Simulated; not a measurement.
Runs of the program on HfH2. The structure is tetragonal, space group I4/mmm (No. 139). The conventional cell has a = 3.478 Å, b = 3.478 Å, c = 4.361 Å, α = 90.00°, β = 90.00°, γ = 90.00°. Around Hf (site symmetry 4/mmm) lie 8 H at 2.05 Å. Around H (site symmetry -4m2) lie 4 Hf at 2.05 Å and 2 H at 2.18 Å.

```csv
level,U,hubbard projectors,double counting,gap on the mesh (eV),pressure (GPa),relaxed volume (Å³/atom)
r2SCAN+U,Hf d U = 4 eV,ortho-atomic (the default),fll (the default),none,0.0,(b)
r2SCAN+U,Hf d U = 3 eV,ortho-atomic (the default),fll (the default),none,0.0,8.79
r2SCAN+U,Hf d U = 1 eV,ortho-atomic (the default),fll (the default),none,0.0,8.67
r2SCAN+U,Hf d U = 5 eV,ortho-atomic (the default),fll (the default),none,0.0,9.20
r2SCAN+U,Hf d U = 2 eV,ortho-atomic (the default),fll (the default),none,0.0,(a)
r2SCAN+U,Hf d U = 8 eV,ortho-atomic (the default),fll (the default),0.52,0.0,10.89
r2SCAN,-,-,-,none,0.0,8.62
r2SCAN+U,Hf d U = 6 eV,ortho-atomic (the default),fll (the default),none,0.0,(c)
```

Alike in all rows: task relaxation of cell and atoms; potentials or basis built-in PAW; no spin polarisation; cell relaxed; k mesh 11 × 11 × 11; cutoff (eV) 500; smearing fermi-dirac 0.05 eV.

Estimate the missing entries.

(a) 8.72; (b) 8.91; (c) 9.75.

Caveats: the plane-wave basis is chosen anew once the cell has moved, so the energies of steps on either side of that aren't comparable; the PAW data sets come from PBE, with cores solved anew for the run's functional, which leaves a small shift of forces and pressure; the U is typed as a test and isn't derived for this compound (some runs); U without spin polarisation on a metal has little footing (some runs); the volume moved by over 15 % (some runs); odd divisions of the mesh miss points on the zone boundary, where band edges often lie, so the gap on the mesh can be too wide (some runs); spin-orbit coupling is left out, which moves the levels of the heavy elements (some runs).

A k mesh can miss the band edges, and the runs leave out spin-orbit coupling on Hf.

A gap of «none» marks a metal or a gap under the smearing width.

Wall times with 3 atoms in the input: r2SCAN cell relaxation, 12 s; r2SCAN+U cell relaxation (7 runs), 17 to 30 s each. They ran on 2 threads of Intel Xeon Platinum 8488C (Sapphire Rapids). Launch command: `dft run input.yaml --threads 2 --pin off --max-ram 5632MiB --backend cpu --events-out ev --progress --plain --runs-dir out`. The times give a sense of scale, and aren't a controlled comparison. The hosts were shared with other jobs. The program was a development build.
